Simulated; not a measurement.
Input of a run:

File input.yaml:

```yaml
crystal:
  lattice:
    - [0.0, 3.0393308489, 3.0393308489]
    - [3.0393308489, 0.0, 3.0393308489]
    - [3.0393308489, 3.0393308489, 0.0]
  atoms:
    - { symbol: Lu, position: [0.0, 0.0, 0.0] }
    - { symbol: Sb, position: [0.5, 0.5, 0.5] }
kpoints:
  mp_grid: { grid: [8, 8, 8] }
  band_path:
    path:
      - [0.0, 0.0, 0.0]
      - [0.5, 0.0, 0.5]
      - [0.5, 0.25, 0.75]
      - [0.375, 0.375, 0.75]
      - [0.0, 0.0, 0.0]
      - [0.5, 0.5, 0.5]
      - [0.625, 0.25, 0.625]
      - [0.5, 0.25, 0.75]
    npoints: 6
scf:
  occupations: { method: fermi_dirac, width: 0.05 }
hamiltonian:
  xc: lda
  pseudopotentials: { kind: all_electron, lapw: { basis_error: 0.001 } }
output:
  forces: true
  stress: true
  eigenvalues: true
```

Potentials or basis: all-electron LAPW, scalar-relativistic.

Launch:

```console
$ dft run input.yaml --threads 1 --pin off --max-ram 3072MiB --backend cpu --events-out ev --progress --plain --runs-dir out
```

Q: Estimate the band gap along the path.

A: None (metal or under the smearing width).

Q: What does it give for the pressure?

A: -4.6 GPa.

Levels at the corners of the path, in eV from the Fermi level:
```
point  band 26  band 27  band 28  band 29  band 30  band 31  band 32  band 33
    Γ    -5.39     0.83     0.83     0.83     1.16     1.16     1.16     1.90
    X    -5.39    -3.27    -0.87    -0.87    -0.48     1.52     2.82     3.89
    W    -5.38    -2.70    -2.70    -2.69     2.24     2.49     2.49     3.90
    K    -5.38    -3.14    -3.00    -1.42     0.84     3.15     3.41     3.86
    Γ    -5.39     0.83     0.83     0.83     1.16     1.16     1.16     1.90
    L    -5.37    -4.86    -1.84    -1.84     3.01     3.14     3.14     3.42
    U    -5.38    -3.14    -3.00    -1.42     0.84     3.15     3.41     3.86
    W    -5.38    -2.70    -2.70    -2.69     2.24     2.49     2.49     3.90
```

Caveat: spin-orbit coupling is left out, which moves the levels of the heavy elements.

The LDA band structure behind this (2 atoms in its input) needed 13 s of wall time on one thread of Arm Neoverse V2, with a peak memory of 0.32 GiB. The host was shared with other jobs. The program was a development build.
